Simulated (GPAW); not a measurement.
# GaP (P6_3mc) in GPAW: a series of runs

One crystal, GaP, is run at these levels: LDA; tasks: dielectric tensor.

Program: GPAW 26.7.0. These are calculated values, not measurements. Logs are shortened: lines on timing, memory, paths and dates and some standing lists are left out, and cuts for length are marked. The log counts tension as positive stress, the text compression.

**1. The structure**

It takes space group P6_3mc (No. 186, hexagonal). Conventional cell: a = 3.790 Å, b = 3.790 Å, c = 6.247 Å, α = 90.00°, β = 90.00°, γ = 120.00°. Around Ga (site symmetry 3m) lie 4 P at 2.33 to 2.34 Å. P (site symmetry 3m) is surrounded by 4 Ga at 2.33 to 2.34 Å.

Measurements of this composition are mostly on another form, of space group No. 216.

**2. Dielectric tensor, LDA**

The input, run.py:

```python
import numpy as np
from ase import Atoms
from ase.dft.bandgap import bandgap
from ase.io import write
from gpaw import GPAW, PW
from gpaw.response.df import DielectricFunction

atoms = Atoms(['Ga', 'Ga', 'P', 'P'],
              cell=[[3.7897973998, 0.0, 0.0],
                    [-1.8948986999, 3.2820608234, 0.0],
                    [0.0, 0.0, 6.2473420659]],
              scaled_positions=[[0.3333333333, 0.6666666667, 0.00005449],
                                [0.6666666667, 0.3333333333, 0.50005449],
                                [0.3333333333, 0.6666666667, 0.37394551],
                                [0.6666666667, 0.3333333333, 0.87394551]],
              pbc=True)

calc = GPAW(mode=PW(500),
            xc='LDA',
            kpts={'size': (7, 7, 4), 'gamma': True},
            occupations={'name': 'fermi-dirac', 'width': 0.001},
            nbands=18,
            convergence={'density': 1e-06},
            maxiter=150,
            txt='gpaw.txt')
atoms.calc = calc
energy = atoms.get_potential_energy()
calc.write('gs.gpw')
write('result.traj', atoms)
print(f'Energy: {energy:.6f} eV')
print('Fermi level:', round(calc.get_fermi_level(), 4), 'eV')
print(f'Gap: {bandgap(calc)[0]:.4f} eV, direct: {bandgap(calc, direct=True)[0]:.4f} eV')

for size in [(10, 10, 5)]:
    name = 'x'.join(str(n) for n in size)
    dense = calc.fixed_density(kpts={'size': size, 'gamma': True},
                               nbands=54, convergence={'bands': 48, 'eigenstates': 1e-7},
                               update_fermi_level=True, txt=f'dense-{name}.txt')
    dense.write(f'{name}.gpw', mode='all')
    df = DielectricFunction(f'{name}.gpw', frequencies=np.array([0.0]), hilbert=False, eta=0.001,
                            ecut=80, nbands=48, intraband=False, txt=f'df-{name}.txt')
    for xc in ['RPA']:
        for direction in ['x', 'y', 'z', [0, 1, 1], [1, 0, 1], [1, 1, 0]]:
            e0, e = df.get_macroscopic_dielectric_constant(xc=xc, direction=direction)
            print(f'{name} {xc} {direction}: {e0:.4f} without, {e:.4f} with local fields')
```

Potentials or basis: the program's PAW data sets (release 1.2.1) made for this functional, pw.

Run with:

```
> OMP_NUM_THREADS=1 python run.py
```

gpaw.txt:

```text
__  _  _
 | _ |_)|_||  |
 |__||  | ||/\| - 26.7.0

Input parameters:
  mode=PW(ecut=500.0),
  convergence={'density': 1e-06},
  kpts=MonkhorstPack(size=(7, 7, 4), gamma=True),
  maxiter=150,
  nbands=18,
  occupations=Occupations(name='fermi-dirac', width=0.001),
  xc=XC(name='LDA')

Diagonalizing LCAO Hamiltonian
Converting LCAO to pw mode

           P

           Ga
        P

        Ga

Atoms  # Å, Bohr magnetons
|   | symbol |         x |        y |        z |    initial magnetic moments |
|---|--------|-----------|----------|----------|-----------------------------|
| 0 |     Ga | -0.000000 | 2.188041 | 0.000340 | ( 0.0000,  0.0000,  0.0000) |
| 1 |     Ga |  1.894899 | 1.094020 | 3.124011 | ( 0.0000,  0.0000,  0.0000) |
| 2 |      P | -0.000000 | 2.188041 | 2.336166 | ( 0.0000,  0.0000,  0.0000) |
| 3 |      P |  1.894899 | 1.094020 | 5.459837 | ( 0.0000,  0.0000,  0.0000) |

Unit cell  # Å
| periodic |         x |        y |        z |  lengths |     angles |
|----------|-----------|----------|----------|----------|------------|
|      yes |  3.789797 | 0.000000 | 0.000000 | 3.789797 |  90.000000 |
|      yes | -1.894899 | 3.282061 | 0.000000 | 3.789797 |  90.000000 |
|      yes |  0.000000 | 0.000000 | 6.247342 | 6.247342 | 120.000000 |

Number of symmetries: 6
Symmetry operations  # r_c * U_cc + t_c -> r_c
|   | kind |            matrix            |
|---|------|------------------------------|
| 0 |  σ   |  1, 1, 0,  0,-1, 0,  0, 0, 1 |
| 1 |  E   |  1, 0, 0,  0, 1, 0,  0, 0, 1 |
| 2 |  C3  |  0, 1, 0, -1,-1, 0,  0, 0, 1 |
| 3 |  σ   |  0,-1, 0, -1, 0, 0,  0, 0, 1 |
| 4 |  σ   | -1, 0, 0,  1, 1, 0,  0, 0, 1 |
| 5 |  C3  | -1,-1, 0,  1, 0, 0,  0, 0, 1 |

BZ-sampling:
  Number of BZ points: 196
  Number of IBZ points: 28

  Monkhorst-Pack size: [7, 7, 4]
  Monkhorst-Pack shift: [0.0, 0.0, 0.125]

K-points  # in reciprocal-cell coordinates
|     |                                coordinates |     weight |
|-----|--------------------------------------------|------------|
|   0 | (  0.00000000,   0.00000000,   0.00000000) | 0.00510204 |
|   1 | (  0.00000000,   0.00000000,   0.25000000) | 0.01020408 |
|   2 | (  0.00000000,   0.00000000,   0.50000000) | 0.00510204 |
|   3 | (  0.14285714,   0.00000000,  -0.25000000) | 0.03061224 |
|   4 | (  0.14285714,   0.00000000,   0.00000000) | 0.03061224 |
|   5 | (  0.14285714,   0.00000000,   0.25000000) | 0.03061224 |
|   6 | (  0.14285714,   0.00000000,   0.50000000) | 0.03061224 |
|   7 | (  0.28571429,  -0.14285714,   0.00000000) | 0.03061224 |
|   8 | (  0.28571429,  -0.14285714,   0.25000000) | 0.06122449 |
|   9 | (  0.28571429,  -0.14285714,   0.50000000) | 0.03061224 |
| ... |                                            |            |
|  27 | (  0.42857143,   0.42857143,   0.50000000) | 0.03061224 |

Plane wave coefficients: 1989
Cutoff: 500.0 eV

Spin-components: 1 (collinear spins)
Bands:           18
Projectors:      20
Spin-degeneracy: 2
Datatype:        complex128

Parallelization:
  kpt:    1
  domain: 1
  band:   1

Density:
  Valence electrons: 16.0
  Components: 1
  Grid points: [20 20 35]
  Charge: 0.0  # |e|

Potential:
  Grid points: [20 20 35]

species:
  Ga:
    name:    Gallium
    Z:       31.0
    valence: 3
    core:    28
    charge:  0.0  # [|e|]
    compensation charges:
      type: gauss
      rc: 0.37  # [Å]
      lmax: 2
    cutoffs:
      filter: 2.06  # [Å]
      core: 4.17  # [Å]
    projectors
    | kind |    occ | energy [eV] | rcut [Å] |
    |------|--------|-------------|----------|
    |   4s |  2.000 |      -9.167 |    1.164 |
    |   4p |  1.000 |      -2.734 |    1.164 |
    |    s |        |      18.045 |    1.164 |
    |    p |        |      24.478 |    1.164 |
    |    d |        |       0.000 |    1.164 |

    Using partial waves for Ga as LCAO basis

  P:
    name:    Phosphorus
    Z:       15.0
    valence: 5
    core:    10
    charge:  0.0  # [|e|]
    compensation charges:
      type: gauss
      rc: 0.30  # [Å]
      lmax: 2
    cutoffs:
      filter: 1.69  # [Å]
      core: 1.81  # [Å]
    projectors
    | kind |    occ | energy [eV] | rcut [Å] |
    |------|--------|-------------|----------|
    |   3s |  2.000 |     -14.015 |    0.953 |
    |   3p |  3.000 |      -5.596 |    0.953 |
    |    s |        |      13.197 |    0.953 |
    |    p |        |      21.615 |    0.953 |
    |    d |        |       0.000 |    0.953 |

    Using partial waves for P as LCAO basis

Reference energy: -124161.323821  # eV

eigensolver:
  PPCG
  Converge bands: occupied
  niter=2

density mixing:
  MSR1-Mixer
  Pratt-step length: 0.05
  Maximum mixing coefficient: 0.75
  Old densities: 10
  SVD Regularization: 0.005
  Good broyden scale: 1.0
  Trust region scale: 1.0
  Backstep threshold: 4.0
  History deletion threshold: 6.0
  Fourier metric: weight=20.0, sigma=0.015

occupation numbers:
  Fermi-Dirac:
    width: 0.0010  # eV

poisson solver:
  ecut: 4000.0  # eV

xc functional:
  name: None

convergence criteria:
- Maximum integral of absolute [dens]ity change: 1e-06 electrons / valence electron
- Maximum [total energy] change in last 3 cyles: 0.0005 eV / valence electron
- Maximum integral of absolute [eigenst]ate change: 4e-08 eV^2 / valence electron
maximum number of iterations: 150

SCF iterations
|iter     | |      energy | eigst |  dens |
|---------|-|-------------|-------|-------|
|iter:   1| |  -21.113211 | -0.24 |       |
|iter:   2| |  -21.041692 | -2.23 | -0.84 |
|iter:   3| |  -20.669464 | -1.83 | -0.88 |
|iter:   4| |  -20.663022 | -3.22 | -1.53 |
|iter:   5| |  -20.662987c| -4.40 | -2.11 |
|iter:   6| |  -20.663035c| -5.76 | -2.73 |
|iter:   7| |  -20.663035c| -6.86 | -3.74 |
|iter:   8| |  -20.663034c| -7.59c| -3.97 |
|iter:   9| |  -20.663034c| -8.15c| -4.48 |
|iter:  10| |  -20.663034c| -9.09c| -5.46 |
|iter:  11| |  -20.663034c| -9.78c| -5.89 |
|iter:  12| |  -20.663034c|-10.26c| -6.39c|

Converged in 12 steps
Energy contributions relative to reference atoms: (reference = -124161.323821)

Energy contributions:
  Kinetic:          59.455757
  Coulomb:         -51.966718
  Zero:              0.030130
  External:          0.000000
  Xc:              -28.182203
  Entropy:          -0.000000
  Spinorbit:         0.000000
  ----------------------------
  Free energy:     -20.663034
  Extrapolated:    -20.663034

dipole moment: (-0.000027, -0.000046, -12.471307)  # |e|*Ang

Fermi level: 5.855
Eigenvalues  # (at kpt = [0.000, 0.000, 0.000])
| band index |      eig [eV] | occ [0-2] |
|------------|---------------|-----------|
|          0 |        -7.666 |     2.000 |
|          1 |        -5.618 |     2.000 |
|          2 |        -1.785 |     2.000 |
|          3 |         3.938 |     2.000 |
|          4 |         3.938 |     2.000 |
|          5 |         5.061 |     2.000 |
[... 8 lines left out ...]
|         14 |        10.784 |     0.000 |
|         15 |        13.142 |     0.000 |
|        ... |               |           |
|         17 |        13.541 |     0.000 |

Gap: 1.359 eV
Transition (v -> c):
  (s=0, k=0, n=7, [0.00, 0.00, 0.00]) -> (s=0, k=0, n=8, [0.00, 0.00, 0.00])
No difference between direct/indirect transitions
# Writing to gs.gpw (mode='')
```

Wall time 2.1 min (1 thread of Arm Neoverse V2, shared host); peak memory 0.41 GiB.

What came out:

```
Free energy                             : -20.6630 eV
Band gap on the k mesh                  : 1.36 eV, direct
Electronic dielectric tensor (diagonal) : 9.53, 9.53, 9.84
```

Electronic dielectric tensor:
```
9.53 0.00 0.00
0.00 9.53 0.00
0.00 0.00 9.84
```

Caveat: the long-wavelength limit can be off by a per cent or two; an odd mesh through Γ misses points on the zone boundary, where band edges often lie.

**3. Dielectric tensor, LDA**

This run uses another cell than the first one, of 19.83 Å³/atom, 1.021 times its volume.

Edit run.py of step 2 so:

```diff
@@ -8,5 +8,5 @@
 atoms = Atoms(['Ga', 'Ga', 'P', 'P'],
-              cell=[[3.7897973998, 0.0, 0.0],
-                    [-1.8948986999, 3.2820608234, 0.0],
-                    [0.0, 0.0, 6.2473420659]],
+              cell=[[3.8159347595, 0.0, 0.0],
+                    [-1.9079673797, 3.3046964409, 0.0],
+                    [0.0, 0.0, 6.2904285451]],
               scaled_positions=[[0.3333333333, 0.6666666667, 0.00005449],
```

Potentials or basis: the program's PAW data sets (release 1.2.1) made for this functional, pw.

Run with:

```
> OMP_NUM_THREADS=1 python run.py
```

gpaw.txt:

```text
__  _  _
 | _ |_)|_||  |
 |__||  | ||/\| - 26.7.0

Input parameters:
  mode=PW(ecut=500.0),
  convergence={'density': 1e-06},
  kpts=MonkhorstPack(size=(7, 7, 4), gamma=True),
  maxiter=150,
  nbands=18,
  occupations=Occupations(name='fermi-dirac', width=0.001),
  xc=XC(name='LDA')

Diagonalizing LCAO Hamiltonian
Converting LCAO to pw mode

            P

            Ga
        P

        Ga

Atoms  # Å, Bohr magnetons
|   | symbol |         x |        y |        z |    initial magnetic moments |
|---|--------|-----------|----------|----------|-----------------------------|
[... 151 lines left out ...]
maximum number of iterations: 150

SCF iterations
|iter     | |      energy | eigst |  dens |
|---------|-|-------------|-------|-------|
|iter:   1| |  -21.123388 | -0.25 |       |
|iter:   2| |  -21.053062 | -2.24 | -0.84 |
|iter:   3| |  -20.690959 | -1.85 | -0.88 |
|iter:   4| |  -20.684629 | -3.24 | -1.54 |
|iter:   5| |  -20.684576c| -4.41 | -2.12 |
|iter:   6| |  -20.684624c| -5.78 | -2.74 |
|iter:   7| |  -20.684624c| -7.06 | -3.80 |
|iter:   8| |  -20.684624c| -7.84c| -4.13 |
|iter:   9| |  -20.684624c| -8.25c| -4.52 |
|iter:  10| |  -20.684624c| -9.12c| -5.49 |
|iter:  11| |  -20.684624c| -9.82c| -5.92 |
|iter:  12| |  -20.684624c|-10.31c| -6.40c|

Converged in 12 steps
Energy contributions relative to reference atoms: (reference = -124161.323821)

Energy contributions:
  Kinetic:          53.675082
  Coulomb:         -47.156978
  Zero:              0.028342
  External:          0.000000
  Xc:              -27.231069
  Entropy:          -0.000000
  Spinorbit:         0.000000
  ----------------------------
  Free energy:     -20.684624
  Extrapolated:    -20.684624

dipole moment: (-0.000027, -0.000047, -12.607568)  # |e|*Ang

Fermi level: 5.550
Eigenvalues  # (at kpt = [0.000, 0.000, 0.000])
| band index |      eig [eV] | occ [0-2] |
|------------|---------------|-----------|
|          0 |        -7.729 |     2.000 |
|          1 |        -5.740 |     2.000 |
|          2 |        -1.887 |     2.000 |
|          3 |         3.747 |     2.000 |
|          4 |         3.747 |     2.000 |
|          5 |         4.840 |     2.000 |
[... 8 lines left out ...]
|         14 |        10.535 |     0.000 |
|         15 |        12.914 |     0.000 |
|        ... |               |           |
|         17 |        13.239 |     0.000 |

Gap: 1.302 eV
Transition (v -> c):
  (s=0, k=0, n=7, [0.00, 0.00, 0.00]) -> (s=0, k=0, n=8, [0.00, 0.00, 0.00])
No difference between direct/indirect transitions
# Writing to gs.gpw (mode='')
```

df-10x10x5.txt:

```text
FrequencyGridDescriptor(from 0.000 to 0.000 eV, 1 points)
FrequencyGridDescriptor(from 0.000 to 0.000 eV, 1 points)

Calculating chi0 body with:
    Ground state adapter containing:
    Number of spins: 1
    Number of kpoints: 500
    Number of irreducible kpoints: 58
    Number of completely occupied states: 8
    Number of partially occupied states: 8

    Linear response parametrization:
    q_c: [0.0, 0.0, 0.0]
    Number of frequency points: 1
    Planewave cutoff: 80.0
    Number of bands: 48
    Number of planewaves: 135
    Broadening (eta): 0.001

Integrating chi0 body.

Symmetries of q_c:
    Direct symmetries (Uq -> q): 6
    Indirect symmetries (TUq -> q): 6
In total 12 allowed symmetries.

Integral kind: response function

Calculating chi0 optical extensions with:
    Ground state adapter containing:
    Number of spins: 1
    Number of kpoints: 500
    Number of irreducible kpoints: 58
    Number of completely occupied states: 8
    Number of partially occupied states: 8

    Linear response parametrization:
    Number of frequency points: 1
    Planewave cutoff: 80.0
    Number of bands: 48
    Number of planewaves: 135
    Broadening (eta): 0.001
Integrating chi0 head and wings.

Symmetries of q_c:
    Direct symmetries (Uq -> q): 6
    Indirect symmetries (TUq -> q): 6
In total 12 allowed symmetries.

Integral kind: response function wings

Finished calculating chi0
```

Wall time 2.1 min (1 thread of Arm Neoverse V2, shared host); peak memory 0.41 GiB.

What came out:

| Item | Value |
| --- | --- |
| Free energy | -20.6846 eV |
| Band gap on the k mesh | 1.30 eV, direct |
| Electronic dielectric tensor (diagonal) | 9.67, 9.67, 9.96 |

Electronic dielectric tensor:
```
9.67 0.00 0.00
0.00 9.67 0.00
0.00 0.00 9.96
```

Caveat: the long-wavelength limit can be off by a per cent or two; an odd mesh through Γ misses points on the zone boundary, where band edges often lie.

(Continued in part 2 of 3.)
